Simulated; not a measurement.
## BaSi: what symmetry allows forces and stress to be

```
Ba Si
1.0
     2.47550   -5.89350    0.00000
     2.47550    5.89350    0.00000
     0.00000    0.00000    4.01900
Ba Si
2 2
Direct
  0.14200 0.85800 0.26120
  0.85800 0.14200 0.75000
  0.44200 0.55800 0.25000
  0.55800 0.44200 0.75000
```

Theory: DFT PBE, scalar-relativistic, plane waves, PAW.

Settings: cutoff 420 eV, Γ-centred mesh 8×8×10 on the computed 4-atom cell, Gaussian smearing of 0.10 eV; no spin polarisation.

This distorted cell has space group Cm, with 2 operations.

**Question.** Without a calculation: in which directions can each atom feel a force?

**Answer.** A force must be left unchanged by every operation that keeps its atom in place, so it lies in the space that those operations leave fixed. Atoms that the group maps onto each other feel forces of one size.
```tsv
atom	site symmetry	operations at the site	equivalent to atom	allowed force (Cartesian)
Ba1	m	2	1	in the plane normal to (1.00, 0.00, 0.00)
Ba2	m	2	2	in the plane normal to (1.00, 0.00, 0.00)
Si3	m	2	3	in the plane normal to (1.00, 0.00, 0.00)
Si4	m	2	4	in the plane normal to (1.00, 0.00, 0.00)
```

That leaves 8 independent force components of 12, tied by 2 conditions that the forces sum to zero, so 6 remain. A relaxation in this cell that keeps the symmetry moves the atoms in these directions alone.

**Question.** And the stress tensor?

**Answer.** It must be invariant under the point group, which leaves 4 independent components: xz, xy vanish.

**Question.** Do the computed values obey this?

**Answer.** Yes. Forces (eV/Å):
```
Ba1  0.000 -0.068 -0.125
Ba2  0.000  0.066  0.022
Si3  0.000  0.129  0.009
Si4  0.000 -0.127  0.094
```

Stress (GPa, compression positive, xx yy zz yz xz xy): 2.56 2.88 3.51 0.20 0.00 0.00. The program imposes the same operations on density, forces and stress, so this confirms the analysis and is no independent test of the calculation.

Cost: the PBE single point behind this (4 atoms in its input) took 46 s of wall time on one thread (processor not recorded). The command was `dft run input.yaml --threads 1 --pin off --max-ram 1331MiB --backend cpu --events-out ev --progress --plain --runs-dir out`. The program was a development build.
